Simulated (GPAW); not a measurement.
# InP (F-43m) in GPAW: settings compared

One crystal, InP, is run at these levels: TPSS+D3(BJ), OLYP+D4, PBE; tasks: equation of state.

Program: GPAW 26.7.0. These are calculated values, not measurements. Logs are shortened: lines on timing, memory, paths and dates and some standing lists are left out, and cuts for length are marked. The log counts tension as positive stress, the text compression.

**Experimental background.**

A printed reference work, data compilation reports, for a bulk crystal of InP: bulk modulus 71 GPa.

The results are compared with them further down.

## (1) The crystal as given

Symmetry: F-43m, No. 216, cubic system. The conventional cell has a = 5.861 Å, b = 5.861 Å, c = 5.861 Å, α = 90.00°, β = 90.00°, γ = 90.00°. In (site symmetry -43m) is surrounded by 4 P at 2.54 Å. P (site symmetry -43m) has 4 In at 2.54 Å as nearest neighbours.

## (2) Equation of state, TPSS+D3(BJ)

The input, run.py:

```python
from ase.calculators.mixing import SumCalculator
from ase.eos import EquationOfState
from ase.io import Trajectory, read
from ase.units import GPa
from dftd3.ase import DFTD3
from gpaw import GPAW, PW

atoms = read('InP.cif')

traj = Trajectory('eos.traj', 'w')
volumes, energies = [], []
for x in [0.94, 0.96, 0.98, 1.0, 1.02, 1.04, 1.06]:
    a = atoms.copy()
    a.set_cell(atoms.cell * x**(1 / 3), scale_atoms=True)
    calc = GPAW(mode=PW(600),
                xc='MGGA_X_TPSS+MGGA_C_TPSS',
                kpts={'size': (6, 6, 6), 'gamma': True},
                occupations={'name': 'fermi-dirac', 'width': 0.05},
                nbands=18,
                convergence={'density': 1e-05, 'energy': 1e-05},
                eigensolver='davidson',
                maxiter=150,
                txt=f'eos-{x:.2f}.txt')
    a.calc = SumCalculator([calc, DFTD3(method='tpss', damping='d3bj')])
    energies.append(a.get_potential_energy())
    volumes.append(a.get_volume())
    p = -a.get_stress()[:3].mean() / GPa
    calc.write(f'eos-{x:.2f}.gpw')
    traj.write(a)
    print(f'{x:.2f} {volumes[-1]:10.4f} A^3 {energies[-1]:14.6f} eV {p:9.3f} GPa', flush=True)

v0, e0, B = EquationOfState(volumes, energies, eos='birchmurnaghan').fit()
print(f'V0 = {v0:.4f} A^3, E0 = {e0:.6f} eV, B0 = {B / GPa:.2f} GPa')
```

The input, InP.cif:

```cif
data_InP
_cell_length_a 4.14435284
_cell_length_b 4.14435284
_cell_length_c 4.14435284
_cell_angle_alpha 60.00000000
_cell_angle_beta 60.00000000
_cell_angle_gamma 60.00000000
_space_group_name_H-M_alt 'P1'
_space_group_name_Hall 'P 1'
_space_group_IT_number 1
loop_
_space_group_symop_operation_xyz
'x,y,z'
loop_
_atom_site_label
_atom_site_type_symbol
_atom_site_symmetry_multiplicity
_atom_site_Wyckoff_symbol
_atom_site_fract_x
_atom_site_fract_y
_atom_site_fract_z
_atom_site_occupancy
In1 In 1 a 0.0000000000 0.0000000000 0.0000000000 1
P1 P 1 a 0.7500000000 0.7500000000 0.7500000000 1
```

Potentials or basis: GPAW PAW data sets (gpaw-data 1.2.1), pw.

Run with:

```console
$ OMP_NUM_THREADS=1 python run.py
```

Output:

```text
__  _  _
 | _ |_)|_||  |
 |__||  | ||/\| - 26.7.0

Input parameters:
  mode=PW(ecut=600.0),
  convergence={'density': 1e-05, 'energy': 1e-05},
  eigensolver=Davidson(niter=2),
  kpts=MonkhorstPack(size=(6, 6, 6), gamma=True),
  maxiter=150,
  nbands=18,
  occupations=Occupations(name='fermi-dirac', width=0.05),
  xc=XC(name='MGGA_X_TPSS+MGGA_C_TPSS')

Diagonalizing LCAO Hamiltonian
Converting LCAO to pw mode

                         P

       In

Atoms  # Å, Bohr magnetons
|   | symbol |        x |        y |        z |    initial magnetic moments |
|---|--------|----------|----------|----------|-----------------------------|
| 0 |     In | 0.000000 | 0.000000 | 0.000000 | ( 0.0000,  0.0000,  0.0000) |
| 1 |      P | 6.089626 | 3.515847 | 2.486079 | ( 0.0000,  0.0000,  0.0000) |

Unit cell  # Å
| periodic |        x |        y |        z |  lengths |    angles |
|----------|----------|----------|----------|----------|-----------|
|      yes | 4.059750 | 0.000000 | 0.000000 | 4.059750 | 60.000000 |
|      yes | 2.029875 | 3.515847 | 0.000000 | 4.059750 | 60.000000 |
|      yes | 2.029875 | 1.171949 | 3.314772 | 4.059750 | 60.000000 |

Number of symmetries: 24
Symmetry operations  # r_c * U_cc + t_c -> r_c
|    | kind |            matrix            |
|----|------|------------------------------|
|  0 |  E   |  1, 0, 0,  0, 1, 0,  0, 0, 1 |
|  1 |  σ   |  1, 0, 0,  0, 0, 1,  0, 1, 0 |
|  2 |  σ   |  1, 0,-1,  0, 1,-1,  0, 0,-1 |
|  3 |  C3  |  1, 0,-1,  0, 0,-1,  0, 1,-1 |
|  4 |  C3  |  1,-1, 0,  0,-1, 1,  0,-1, 0 |
|  5 |  σ   |  1,-1, 0,  0,-1, 0,  0,-1, 1 |
|  6 |  σ   |  0, 1, 0,  1, 0, 0,  0, 0, 1 |
|  7 |  C3  |  0, 1, 0,  0, 0, 1,  1, 0, 0 |
|  8 |  C2  |  0, 1,-1,  1, 0,-1,  0, 0,-1 |
|  9 |  S4  |  0, 1,-1,  0, 0,-1,  1, 0,-1 |
| 10 |  C3  |  0, 0, 1,  1, 0, 0,  0, 1, 0 |
| 11 |  σ   |  0, 0, 1,  0, 1, 0,  1, 0, 0 |
| 12 |  S4  |  0, 0,-1,  1, 0,-1,  0, 1,-1 |
| 13 |  C3  |  0, 0,-1,  0, 1,-1,  1, 0,-1 |
| 14 |  S4  |  0,-1, 1,  1,-1, 0,  0,-1, 0 |
| 15 |  C2  |  0,-1, 1,  0,-1, 0,  1,-1, 0 |
| 16 |  C3  |  0,-1, 0,  1,-1, 0,  0,-1, 1 |
| 17 |  S4  |  0,-1, 0,  0,-1, 1,  1,-1, 0 |
| 18 |  S4  | -1, 1, 0, -1, 0, 1, -1, 0, 0 |
| 19 |  C3  | -1, 1, 0, -1, 0, 0, -1, 0, 1 |
| 20 |  C3  | -1, 0, 1, -1, 1, 0, -1, 0, 0 |
| 21 |  S4  | -1, 0, 1, -1, 0, 0, -1, 1, 0 |
| 22 |  σ   | -1, 0, 0, -1, 1, 0, -1, 0, 1 |
| 23 |  C2  | -1, 0, 0, -1, 0, 1, -1, 1, 0 |

BZ-sampling:
  Number of BZ points: 216
  Number of IBZ points: 16

  Monkhorst-Pack size: [6, 6, 6]
  Monkhorst-Pack shift: [0.08333333333333333, 0.08333333333333333, 0.08333333333333333]

K-points  # in reciprocal-cell coordinates
|     |                                coordinates |     weight |
|-----|--------------------------------------------|------------|
|   0 | (  0.00000000,   0.00000000,   0.00000000) | 0.00462963 |
|   1 | (  0.16666667,   0.16666667,   0.00000000) | 0.02777778 |
|   2 | (  0.16666667,   0.16666667,   0.16666667) | 0.03703704 |
|   3 | (  0.33333333,   0.16666667,   0.16666667) | 0.05555556 |
|   4 | (  0.33333333,   0.33333333,  -0.33333333) | 0.05555556 |
|   5 | (  0.33333333,   0.33333333,   0.00000000) | 0.02777778 |
|   6 | (  0.33333333,   0.33333333,   0.16666667) | 0.11111111 |
|   7 | (  0.33333333,   0.33333333,   0.33333333) | 0.03703704 |
|   8 | (  0.50000000,   0.33333333,  -0.33333333) | 0.11111111 |
|   9 | (  0.50000000,   0.33333333,  -0.16666667) | 0.05555556 |
| ... |                                            |            |
|  15 | (  0.50000000,   0.50000000,   0.50000000) | 0.01851852 |

Plane wave coefficients: 1596
Cutoff: 600.0 eV

Spin-components: 1 (collinear spins)
Bands:           18
Projectors:      11
Spin-degeneracy: 2
Datatype:        complex128

Parallelization:
  kpt:    1
  domain: 1
  band:   1

Density:
  Valence electrons: 18.0
  Components: 1
  Grid points: [24 24 24]
  Charge: 0.0  # |e|

Potential:
  Grid points: [24 24 24]

species:
  In:
    name:    Indium
    Z:       49.0
    valence: 13
    core:    36
    charge:  0.0  # [|e|]
    compensation charges:
      type: gauss
      rc: 0.36  # [Å]
      lmax: 2
    cutoffs:
      filter: 2.09  # [Å]
      core: 2.48  # [Å]
    projectors
    | kind |    occ | energy [eV] | rcut [Å] |
    |------|--------|-------------|----------|
    |   5s |  2.000 |      -8.203 |    1.185 |
    |   5p |  1.000 |      -2.521 |    1.244 |
    |   4d | 10.000 |     -18.629 |    1.148 |
    |    s |        |      19.008 |    1.185 |
    |    p |        |      24.691 |    1.244 |
    |    d |        |       8.583 |    1.148 |

    Using partial waves for In as LCAO basis

  P:
    name:    Phosphorus
    Z:       15.0
    valence: 5
    core:    10
    charge:  0.0  # [|e|]
    compensation charges:
      type: gauss
      rc: 0.30  # [Å]
      lmax: 2
    cutoffs:
      filter: 1.69  # [Å]
      core: 1.81  # [Å]
    projectors
    | kind |    occ | energy [eV] | rcut [Å] |
    |------|--------|-------------|----------|
    |   3s |  2.000 |     -13.968 |    0.953 |
    |   3p |  3.000 |      -5.506 |    0.953 |
    |    s |        |      13.244 |    0.953 |
    |    p |        |      21.705 |    0.953 |
    |    d |        |       0.000 |    0.953 |

    Using partial waves for P as LCAO basis

Reference energy: -169278.333319  # eV

eigensolver:
  Davidson
  Converge bands: occupied
  niter=2

density mixing:
  MSR1-Mixer
  Pratt-step length: 0.05
  Maximum mixing coefficient: 0.75
  Old densities: 10
  SVD Regularization: 0.005
  Good broyden scale: 1.0
  Trust region scale: 1.0
  Backstep threshold: 4.0
  History deletion threshold: 6.0
  Fourier metric: weight=20.0, sigma=0.015

occupation numbers:
  Fermi-Dirac:
    width: 0.0500  # eV

poisson solver:
  ecut: 4800.0  # eV

xc functional:
  name: MGGA_X_TPSS+MGGA_C_TPSS with 2 nearest neighbor stencil

convergence criteria:
- Maximum integral of absolute [dens]ity change: 1e-05 electrons / valence electron
- Maximum [total energy] change in last 3 cyles: 1e-05 eV / valence electron
- Maximum integral of absolute [eigenst]ate change: 4e-08 eV^2 / valence electron
maximum number of iterations: 150

SCF iterations
|iter     | |      energy | eigst |  dens |
|---------|-|-------------|-------|-------|
|iter:   1| |   49.508292 | +1.94 |       |
|iter:   2| |  -18.890603 | +0.55 | -0.79 |
|iter:   3| |  -19.449062 | -0.98 | -1.08 |
|iter:   4| |  -19.092895 | -2.11 | -1.10 |
|iter:   5| |  -19.015605 | -2.02 | -1.31 |
|iter:   6| |  -19.067228 | -2.55 | -1.56 |
|iter:   7| |  -19.047548 | -3.04 | -1.64 |
|iter:   8| |  -19.040338 | -3.67 | -1.90 |
|iter:   9| |  -19.039660 | -4.54 | -2.00 |
|iter:  10| |  -19.039006 | -5.31 | -2.08 |
|iter:  11| |  -19.037252 | -4.97 | -2.11 |
|iter:  12| |  -19.033818 | -3.82 | -2.19 |
|iter:  13| |  -19.033897 | -4.83 | -2.74 |
|iter:  14| |  -19.033917c| -5.89 | -3.46 |
|iter:  15| |  -19.033921c| -6.39 | -3.86 |
|iter:  16| |  -19.033921c| -7.64c| -4.61 |
|iter:  17| |  -19.033921c| -8.44c| -5.11c|

Converged in 17 steps
Energy contributions relative to reference atoms: (reference = -169278.333319)

Energy contributions:
  Kinetic:          26.812652
  Coulomb:         -23.962551
  Zero:              0.292182
  External:          0.000000
  Xc:              -22.176204
  Entropy:          -0.000000
  Spinorbit:         0.000000
  ----------------------------
  Free energy:     -19.033921
  Extrapolated:    -19.033921

dipole moment: (-23.284122, -13.443094, -9.505703)  # |e|*Ang

Fermi level: 6.181
Eigenvalues  # (at kpt = [0.000, 0.000, 0.000])
| band index |      eig [eV] | occ [0-2] |
|------------|---------------|-----------|
|          0 |        -8.735 |     2.000 |
|          1 |        -8.735 |     2.000 |
|          2 |        -8.735 |     2.000 |
|          3 |        -8.558 |     2.000 |
|          4 |        -8.558 |     2.000 |
|          5 |        -6.587 |     2.000 |
|          6 |         5.570 |     2.000 |
|          7 |         5.570 |     2.000 |
|          8 |         5.570 |     2.000 |
|          9 |         6.738 |     0.000 |
|         10 |         9.769 |     0.000 |
|         11 |         9.769 |     0.000 |
|         12 |         9.769 |     0.000 |
|         13 |        14.588 |     0.000 |
|         14 |        15.263 |     0.000 |
|         15 |        15.263 |     0.000 |
|         16 |        17.086 |     0.000 |
|         17 |        17.086 |     0.000 |

Gap: 1.167 eV
Transition (v -> c):
  (s=0, k=0, n=8, [0.00, 0.00, 0.00]) -> (s=0, k=0, n=9, [0.00, 0.00, 0.00])
No difference between direct/indirect transitions

Stress tensor  # eV/Ang^3
|         x |         y |         z |
|-----------|-----------|-----------|
| -0.048903 |  0.000000 |  0.000000 |
|  0.000000 | -0.048903 |  0.000000 |
|  0.000000 |  0.000000 | -0.048903 |

# Writing to eos-0.94.gpw (mode='')
```

It took 4.2 min on 1 thread of Arm Neoverse V2, shared host; peak memory 0.84 GiB.

Results:

```yaml
Equilibrium_volume: "24.96 Å³/atom (rough: see the caveat)"
Bulk_modulus: 71 GPa (rough)
```

Energy against volume, from the lowest point:
```
volume (Å³/atom)  energy (meV/atom)
          23.657              16.07
          24.160               5.56
          24.663               0.38
          25.167               0.00
          25.670               3.90
          26.173              11.60
          26.677              22.69
```

Caveat: the PAW data sets were made with another functional, which shifts forces and pressure a little.

## (3) Equation of state, OLYP+D4

Edit run.py of step 2 so:

```diff
@@ -4,4 +4,6 @@
 from ase.units import GPa
-from dftd3.ase import DFTD3
-from gpaw import GPAW, PW
+from dftd4.ase import DFTD4
+from gpaw import GPAW, PW, setup_paths
+
+setup_paths.insert(0, '.')
 
@@ -15,3 +17,3 @@
     calc = GPAW(mode=PW(600),
-                xc='MGGA_X_TPSS+MGGA_C_TPSS',
+                xc='GGA_X_OPTX+GGA_C_LYP',
                 kpts={'size': (6, 6, 6), 'gamma': True},
@@ -23,3 +25,3 @@
                 txt=f'eos-{x:.2f}.txt')
-    a.calc = SumCalculator([calc, DFTD3(method='tpss', damping='d3bj')])
+    a.calc = SumCalculator([calc, DFTD4(method='olyp')])
     energies.append(a.get_potential_energy())
```

InP.cif is that of step 2.

Potentials or basis: PAW data sets generated in the run's folder for this functional, pw.

Run with:

```console
$ gpaw-setup -f GGA_X_OPTX+GGA_C_LYP In P
$ OMP_NUM_THREADS=1 python run.py
```

Wall time 51 s (1 thread of Arm Neoverse V2, shared host); peak memory 0.21 GiB.

The run converged. Its results:

- Equilibrium volume: 24.74 Å³/atom
- Bulk modulus: 68 GPa
- Pressure derivative of the bulk modulus: 4.8

Energy against volume, from the lowest point:
```csv
volume (Å³/atom),energy (meV/atom)
23.657,10.89
24.160,2.97
24.663,0.00
25.167,1.45
25.670,6.84
26.173,15.71
26.677,27.67
```

## (4) Equation of state, PBE

The input, run.py:

```python
from ase.eos import EquationOfState
from ase.io import Trajectory, read
from ase.units import GPa
from gpaw import GPAW

atoms = read('InP.cif')

traj = Trajectory('eos.traj', 'w')
volumes, energies = [], []
for x in [0.94, 0.96, 0.98, 1.0, 1.02, 1.04, 1.06]:
    a = atoms.copy()
    a.set_cell(atoms.cell * x**(1 / 3), scale_atoms=True)
    calc = GPAW(mode='lcao',
                h=0.18,
                basis='sz(dzp)',
                xc='PBE',
                kpts={'size': (6, 6, 6), 'gamma': True},
                occupations={'name': 'fermi-dirac', 'width': 0.05},
                convergence={'density': 1e-05, 'energy': 1e-05},
                maxiter=150,
                txt=f'eos-{x:.2f}.txt')
    a.calc = calc
    energies.append(a.get_potential_energy(force_consistent=True))
    volumes.append(a.get_volume())
    calc.write(f'eos-{x:.2f}.gpw')
    traj.write(a)
    print(f'{x:.2f} {volumes[-1]:10.4f} A^3 {energies[-1]:14.6f} eV', flush=True)

v0, e0, B = EquationOfState(volumes, energies, eos='birchmurnaghan').fit()
print(f'V0 = {v0:.4f} A^3, E0 = {e0:.6f} eV, B0 = {B / GPa:.2f} GPa')
```

InP.cif is that of step 3.

Potentials or basis: GPAW PAW data sets (gpaw-data 1.2.1), lcao:sz(dzp).

Run with:

```console
$ OMP_NUM_THREADS=1 python run.py
```

Output:

```text
__  _  _
 | _ |_)|_||  |
 |__||  | ||/\| - 26.7.0

Input parameters:
  mode=LCAO(),
  basis={'default': 'sz(dzp)'},
  convergence={'density': 1e-05, 'energy': 1e-05},
  h=0.18,
  kpts=MonkhorstPack(size=(6, 6, 6), gamma=True),
  maxiter=150,
  occupations=Occupations(name='fermi-dirac', width=0.05),
  xc=XC(name='PBE')

                         P

       In

Atoms  # Å, Bohr magnetons
|   | symbol |        x |        y |        z |    initial magnetic moments |
|---|--------|----------|----------|----------|-----------------------------|
| 0 |     In | 0.000000 | 0.000000 | 0.000000 | ( 0.0000,  0.0000,  0.0000) |
| 1 |      P | 6.089626 | 3.515847 | 2.486079 | ( 0.0000,  0.0000,  0.0000) |

Unit cell  # Å
| periodic |        x |        y |        z |  lengths |    angles |
|----------|----------|----------|----------|----------|-----------|
|      yes | 4.059750 | 0.000000 | 0.000000 | 4.059750 | 60.000000 |
|      yes | 2.029875 | 3.515847 | 0.000000 | 4.059750 | 60.000000 |
|      yes | 2.029875 | 1.171949 | 3.314772 | 4.059750 | 60.000000 |

Number of symmetries: 24
Symmetry operations  # r_c * U_cc + t_c -> r_c
|    | kind |            matrix            |
|----|------|------------------------------|
|  0 |  E   |  1, 0, 0,  0, 1, 0,  0, 0, 1 |
|  1 |  σ   |  1, 0, 0,  0, 0, 1,  0, 1, 0 |
|  2 |  σ   |  1, 0,-1,  0, 1,-1,  0, 0,-1 |
|  3 |  C3  |  1, 0,-1,  0, 0,-1,  0, 1,-1 |
|  4 |  C3  |  1,-1, 0,  0,-1, 1,  0,-1, 0 |
|  5 |  σ   |  1,-1, 0,  0,-1, 0,  0,-1, 1 |
[... 326 lines left out ...]
  Fourier metric: weight=20.0, sigma=0.015

occupation numbers:
  Fermi-Dirac:
    width: 0.0500  # eV

FastPoissonSolver using
    Stencil: 12*3+1=37 point O(h^6) finite-difference Laplacian
    FFT axes: [np.int64(0), np.int64(1), np.int64(2)]
    FST axes: []

xc functional:
  name: PBE with 2 nearest neighbor stencil
interpolation: tri-quintic # 5. degree polynomial

convergence criteria:
- Maximum integral of absolute [dens]ity change: 1e-05 electrons / valence electron
- Maximum [total energy] change in last 3 cyles: 1e-05 eV / valence electron
- Maximum integral of absolute [eigenst]ate change: 4e-08 eV^2 / valence electron
maximum number of iterations: 150

SCF iterations
|iter     | |      energy | eigst |  dens |
|---------|-|-------------|-------|-------|
|iter:   1| |   -7.109374 |      c|       |
|iter:   2| |   -7.079805 |      c| -1.22 |
|iter:   3| |   -6.954026 |      c| -1.26 |
|iter:   4| |   -6.953341 |      c| -1.95 |
|iter:   5| |   -6.953246 |      c| -2.39 |
|iter:   6| |   -6.953246c|      c| -4.19 |
|iter:   7| |   -6.953246c|      c| -4.62 |
|iter:   8| |   -6.953246c|      c| -5.80c|

Converged in 8 steps
Energy contributions relative to reference atoms: (reference = -169278.333319)

Energy contributions:
  Kinetic:          57.212008
  Coulomb:         -50.809362
  Zero:              0.118520
  External:          0.000000
  Xc:              -13.474412
  Entropy:          -0.000000
  Spinorbit:         0.000000
  ----------------------------
  Free energy:      -6.953246
  Extrapolated:     -6.953246

dipole moment: (-22.628817, -13.064753, -9.238176)  # |e|*Ang

Fermi level: 6.207
Eigenvalues  # (at kpt = [0.000, 0.000, 0.000])
| band index |      eig [eV] | occ [0-2] |
|------------|---------------|-----------|
|          0 |        -8.305 |     2.000 |
|          1 |        -8.305 |     2.000 |
|          2 |        -8.303 |     2.000 |
|          3 |        -8.028 |     2.000 |
|          4 |        -8.028 |     2.000 |
|          5 |        -6.472 |     2.000 |
|          6 |         5.582 |     2.000 |
|          7 |         5.582 |     2.000 |
|          8 |         5.582 |     2.000 |
|          9 |         6.776 |     0.000 |
|         10 |        10.770 |     0.000 |
|         11 |        10.771 |     0.000 |
|         12 |        10.771 |     0.000 |

Gap: 1.194 eV
Transition (v -> c):
  (s=0, k=0, n=8, [0.00, 0.00, 0.00]) -> (s=0, k=0, n=9, [0.00, 0.00, 0.00])
No difference between direct/indirect transitions
# Writing to eos-0.94.gpw (mode='')
```

eos-0.98.txt:

```text
SCF iterations
|iter     | |      energy | eigst |  dens |
|---------|-|-------------|-------|-------|
|iter:   1| |   -7.224689 |      c|       |
|iter:   2| |   -7.195750 |      c| -1.22 |
|iter:   3| |   -7.074830 |      c| -1.25 |
|iter:   4| |   -7.074099 |      c| -1.94 |
|iter:   5| |   -7.073989 |      c| -2.40 |
|iter:   6| |   -7.073989c|      c| -4.15 |
[... 31 lines left out ...]
|          7 |         5.112 |     2.000 |
|          8 |         5.112 |     2.000 |
|          9 |         6.050 |     0.000 |
|         10 |        10.239 |     0.000 |
|         11 |        10.240 |     0.000 |
|         12 |        10.240 |     0.000 |

Gap: 0.938 eV
Transition (v -> c):
  (s=0, k=0, n=8, [0.00, 0.00, 0.00]) -> (s=0, k=0, n=9, [0.00, 0.00, 0.00])
No difference between direct/indirect transitions
# Writing to eos-0.98.gpw (mode='')
```

Wall time 50 s (1 thread of Arm Neoverse V1, shared host); peak memory 0.22 GiB.

The run converged, but some of its settings lie outside the range that counts as converged, so its numbers aren't taken as properties of the crystal.

Results:

- Equilibrium volume: 27.48 Å³/atom (rough: see the caveat)
- Bulk modulus: 54 GPa (rough)

Caveat: the minimum lies near or beyond the end of the volumes run; the basis of atomic orbitals isn't converged, which shifts pressures, moduli and gaps.

## (5) How close it comes

Step 3. Against the measured bulk modulus of InP, 71 GPa (a printed reference work, data compilation), the calculated 68 GPa is off by -4.6 %. The fit is for a static lattice scaled at fixed shape and fixed fractional positions.
